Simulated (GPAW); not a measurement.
ZnO (zincite):

```
CELL_PARAMETERS angstrom
3.24931 0.00000 0.00000
-1.62465 2.81398 0.00000
0.00000 0.00000 5.20571
ATOMIC_POSITIONS crystal
Zn 0.66667 0.33333 0.00000
Zn 0.33333 0.66667 0.50000
O 0.33333 0.66667 0.87901
O 0.66667 0.33333 0.37901
```

| Property | Result |
| --- | --- |
| Program | GPAW 26.7.0 |
| Task | relaxation of cell and atoms |
| Functional | PW91 |
| Potentials or basis | PAW data sets generated in the run's folder for this functional |
| Cutoff | 800 eV |
| Basis | pw |
| k mesh | 6 × 6 × 3 |
| Occupations | fermi-dirac, width 0.05 eV |
| Spin | no spin polarisation |

At the start: pressure 3.7 GPa; volume 11.90 Å³/atom.

Q: Where does the relaxation end?

A: Over 6 steps the energy falls by 4.0 meV/atom and the volume is 12.21 Å³/atom (+2.6 %); space group P6_3mc (No. 186, to 0.05 Å).

Step by step:
```csv
step,energy change (eV),largest force (eV/Å),pressure (GPa),volume (Å³)
1,0.0000,0.0691,3.70,47.60
2,-0.0025,0.0557,3.39,47.70
3,-0.0067,0.0322,2.81,47.89
4,-0.0111,0.0051,2.02,48.15
5,-0.0145,0.0216,1.08,48.48
6,-0.0160,0.0385,0.10,48.83
```

Final structure:
```
Zn O
1.0
     3.27320    0.00000    0.00000
    -1.63660    2.83467    0.00000
     0.00000    0.00000    5.26287
Zn O
2 2
Direct
  0.66667 0.33333 0.99890
  0.33333 0.66667 0.49890
  0.33333 0.66667 0.88011
  0.66667 0.33333 0.38010
```

Caveat: the k mesh is coarse; the real-space grid changes only in steps as the cell moves.

Run time: the PW91 cell relaxation behind this (4 atoms in its input) took 2.4 min on one thread of Intel Xeon Platinum 8375C (Ice Lake). The host was shared with other jobs.
